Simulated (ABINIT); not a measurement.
Crystal: NbRu.

```
CELL_PARAMETERS angstrom
3.18400 0.00000 0.00000
0.00000 3.18400 0.00000
0.00000 0.00000 3.18400
ATOMIC_POSITIONS crystal
Ru 0.50000 0.50000 0.50000
Nb 0.00000 0.00000 0.00000
```

* Program: ABINIT 10.8.3 (patched build)
* Task: relaxation of cell and atoms
* Functional: LDA
* Potentials or basis: PseudoDojo NC SR LDA v0.4 stringent
* Cutoff: 1088 eV
* k mesh: 6 × 6 × 6
* Occupations: fermi-dirac, width 0.05 eV
* Spin: no spin polarisation

At the start: pressure -13.6 GPa; volume 16.14 Å³/atom.

**Question.** How do energy, volume and symmetry change on relaxing?

**Answer.** Over 4 steps the energy falls by 39.9 meV/atom and the volume is 15.25 Å³/atom (-5.5 %); space group Pm-3m (No. 221, to 0.05 Å).

Step by step:
| step | energy change (eV) | largest force (eV/Å) | pressure (GPa) | volume (Å³) |
| --- | --- | --- | --- | --- |
| 1 | 0.0000 | 0.0000 | -13.60 | 32.28 |
| 2 | -0.0740 | 0.0000 | -3.94 | 30.95 |
| 3 | -0.0797 | 0.0000 | 0.34 | 30.45 |
| 4 | -0.0797 | 0.0000 | 0.00 | 30.49 |

Final structure:
```yaml
crystal:
  lattice:
    - [3.12418, 0.00000, 0.00000]
    - [0.00000, 3.12418, 0.00000]
    - [0.00000, 0.00000, 3.12418]
  atoms:
    - { symbol: Ru, position: [0.50000, 0.50000, 0.50000] }
    - { symbol: Nb, position: [0.00000, 0.00000, 0.00000] }
```

The LDA cell relaxation behind this (2 atoms in its input) took 2 min of wall time on one thread of Arm Neoverse V2. Command: `abinit run.abi > log 2>&1`. The host was shared, so the time is rough.
